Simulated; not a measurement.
## InSb: opening a crack plane

InSb, Imm2, a = 5.582 Å, b = 6.123 Å, c = 3.305 Å. This isn't the usual stable structure of the compound. The program: PBE, PAW, 420 eV, Γ-centred 18×11×5 mesh on 8 atoms, Gaussian smearing 0.15 eV; no spin polarisation. One cut on (010) per cell of 8 atoms is opened rigidly by x, between planes of In+Sb and In+Sb that stand 3.06 Å apart; y is the energy per area (18.446 Å², 1 eV/Å² = 16.02 J/m²).

```
x (Å) y (J/m²)
 0.00     0.000
 0.50     0.204
 1.00         ?
 2.00     0.629
 3.00     0.664
 6.00     0.673
```

Q: Fit the universal binding curve y = W[1 − (1 + x/l) e^(−x/l)] to the other rows, give the peak stress, and predict the missing value.

A: Least squares gives W = 0.672 J/m² and l = 0.452 Å. The stress dy/dx peaks at x = l with W/(e l) = 5.5 GPa, for rigid faces. At x = 1.00: x/l = 2.212, y = 0.436 J/m². The run gave 0.438 J/m², so the fit is 0.002 J/m² too low, a small miss on the scale of the series.

Cost: 6 runs of about 35 core-minutes in all, on Arm Neoverse V1 (shared hosts).